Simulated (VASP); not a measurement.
# MgTe: restarted molecular dynamics, 2 variants

MgTe, P6_3mc (no. 186), 16 atoms in the cell. PBE, molecular dynamics; PAW potentials Te, Mg (PBE set).

| Restart from | Temperature at the end (K) | The same without a restart (K) | Potential energy at the end (eV/atom) | The same without a restart (eV/atom) | Electronic steps in the first step after the restart | Time (s) |
|---|---|---|---|---|---|---|
| CONTCAR with velocities, WAVECAR read | 515.0 | 515.0 | -2.98562 | -2.98562 | 4 | 601 |
| CONTCAR with velocities, no WAVECAR | 515.0 | 515.0 | -2.98562 | -2.98562 | 15 | 862 |

Limits: 120 fs of 16 atoms are too short for converged averages.

## Input of the first row

INCAR.step1:
```
SYSTEM = MgTe
  ALGO = Normal
  EDIFF = 1E-6
  ENCUT = 200
  GGA = PE
  IBRION = 0
  ISIF = 2
  ISMEAR = 0
  ISYM = 0
  KPAR = 2
  LASPH = .True.
  LCHARG = .False.
  LREAL = Auto
  LWAVE = .True.
  MDALGO = 2
  NELM = 60
  NELMIN = 4
  NSW = 30
  POTIM = 2.0
  PREC = Normal
  RANDOM_SEED = 682405 0 0
  SIGMA = 0.05
  SMASS = -3
  TEBEG = 1600
```

INCAR.step2, as INCAR.step1 but for:
```
- LWAVE = .True.
+ LWAVE = .False.
```

KPOINTS:
```
k-points
0
Monkhorst-Pack
  1 2 2
```

POSCAR.step1:
```
MgTe
1.0
    9.0400000000      0.0000000000      0.0000000000
    0.0000000000      7.8288696502      0.0000000000
    0.0000000000      0.0000000000      7.3300000000
Te Mg
8 8
Direct
    0.2500000000      0.1666666666      0.8850000000
    0.7500000000      0.1666666666      0.8850000000
    0.0000000000      0.6666666666      0.8850000000
    0.5000000000      0.6666666666      0.8850000000
    0.0000000000      0.3333333334      0.3850000000
    0.5000000000      0.3333333334      0.3850000000
    0.2499999999      0.8333333334      0.3850000000
    0.7500000000      0.8333333334      0.3850000000
    0.2500000000      0.1666666666      0.5000000000
    0.7500000000      0.1666666666      0.5000000000
    0.0000000000      0.6666666666      0.5000000000
    0.5000000000      0.6666666666      0.5000000000
    0.0000000000      0.3333333334      0.0000000000
    0.5000000000      0.3333333334      0.0000000000
    0.2499999999      0.8333333334      0.0000000000
    0.7500000000      0.8333333334      0.0000000000
```

Commands (each step's output is kept before the next begins):
```
cat potpaw_PBE.64/Te/POTCAR potpaw_PBE.64/Mg/POTCAR > POTCAR
cp INCAR.step1 INCAR
cp POSCAR.step1 POSCAR
mpirun -np 2 vasp_std > vasp.out
cp CONTCAR POSCAR
cp INCAR.step2 INCAR
mpirun -np 2 vasp_std > vasp.out
```

Changes of the last row against the first:
```
(step 1)
- LWAVE = True
+ LWAVE = False
```

VASP 6.6.1 took 601 s on 2 cores (Intel Xeon Platinum 8375C @ 2.90GHz (Ice Lake)), a shared host.
